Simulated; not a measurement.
# TaF3: stress in a strained cell

Aim: deform TaF3 (zz strain of -2 %) and compute stress, forces and field gradients with LAPW, PAW and all-electron datasets made for the crystal.

Computed with an electronic-structure code (DFT LDA, scalar-relativistic, unless a step's input says otherwise).

## (1) Starting point

Symmetry: Pm-3m, No. 221, cubic system. The conventional cell has a = 3.901 Å, b = 3.901 Å, c = 3.901 Å, α = 90.00°, β = 90.00°, γ = 90.00°. Around Ta (site symmetry m-3m) lie 6 F at 1.95 Å. F (site symmetry 4/mmm) has 2 Ta at 1.95 Å in its first shell of neighbours.

Structure file:

```xyz
4
Lattice="3.9012 0.0000 0.0000 0.0000 3.9012 0.0000 0.0000 0.0000 3.9012" Properties=species:S:1:pos:R:3 pbc="T T T"
Ta    0.0000    0.0000    0.0000
F     1.9506    0.0000    0.0000
F     0.0000    1.9506    0.0000
F     0.0000    0.0000    1.9506
```

Atoms are numbered in the order of the input: Ta1, F2, F3, F4.

## (2) After the deformation

Space group Pm-3m before, P4/mmm after.

## (3) Full-potential LAPW

Contents of input.yaml:

```yaml
crystal:
  lattice:
    - [3.9012, 0.0, 0.0]
    - [0.0, 3.9012, 0.0]
    - [0.0, 0.0, 3.823176]
  atoms:
    - { symbol: Ta, position: [0.0, 0.0, 0.0] }
    - { symbol: F, position: [0.5, 0.0, 0.0] }
    - { symbol: F, position: [0.0, 0.5, 0.0] }
    - { symbol: F, position: [0.0, 0.0, 0.5] }
kpoints:
  mp_grid: { grid: [7, 7, 7] }
  band_path:
    path:
      - [0.0, 0.0, 0.0]
      - [0.0, 0.5, 0.0]
      - [0.5, 0.5, 0.0]
      - [0.0, 0.0, 0.0]
      - [0.0, 0.0, 0.5]
      - [0.0, 0.5, 0.5]
      - [0.5, 0.5, 0.5]
      - [0.0, 0.0, 0.5]
      - [0.0, 0.5, 0.0]
    npoints: 5
scf:
  occupations: { method: fermi_dirac, width: 0.03 }
hamiltonian:
  xc: lda
  pseudopotentials: { kind: all_electron, lapw: { basis_error: 0.001 } }
output:
  forces: true
  stress: true
  eigenvalues: true
```

Started as:

```sh
dft run input.yaml --threads 1 --pin off --max-ram 4096MiB --backend cpu --events-out ev --progress --plain --runs-dir out
```

## (4) PAW with frozen cores

Contents of input.yaml:

```yaml
crystal:
  lattice:
    - [3.9012, 0.0, 0.0]
    - [0.0, 3.9012, 0.0]
    - [0.0, 0.0, 3.823176]
  atoms:
    - { symbol: Ta, position: [0.0, 0.0, 0.0] }
    - { symbol: F, position: [0.5, 0.0, 0.0] }
    - { symbol: F, position: [0.0, 0.5, 0.0] }
    - { symbol: F, position: [0.0, 0.0, 0.5] }
kpoints:
  mp_grid: { grid: [7, 7, 7] }
scf:
  occupations: { method: fermi_dirac, width: 0.03 }
hamiltonian:
  xc: lda
  pseudopotentials: { kind: paw }
output:
  forces: true
  stress: true
  eigenvalues: true
  efg: { contact_densities: true }
```

## (5) Datasets made for this crystal

Changes to input.yaml since step 4:

```diff
@@ -16,3 +16,3 @@
   xc: lda
-  pseudopotentials: { kind: paw }
+  pseudopotentials: { kind: all_electron, datasets: crystal }
 output:
```

(Steps that only read results are left out.)

**Question.** What will these runs give? Wanted: pressure; largest shear or deviatoric stress.

As calculated:

| quantity | value |
| --- | --- |
| pressure | LAPW 19.68, PAW 19.75, crystal datasets 19.68 GPa |
| largest shear or deviatoric stress (LAPW) | 6.06 GPa |

What this shows: The largest part of the stress beyond the pressure is 6.06 GPa in size, in the zz component; the atoms are carried along and not relaxed. No run of the undeformed cell stands beside it, so pressure and stress hold what the given cell had before the change, as far as its symmetry allows. PAW: stress within 0.10 GPa of LAPW. Crystal datasets: stress within 0.01 GPa of LAPW. Spin-orbit coupling is left out, though the cell holds Ta; in elements this heavy it can shift bands and gaps by tenths of an eV.

Timing: 3 timed runs behind this (inputs of 4 atoms) took 4 to 82 s of wall time each, on one thread of Arm Neoverse V2. The hosts were shared with other jobs. The program was a development build.
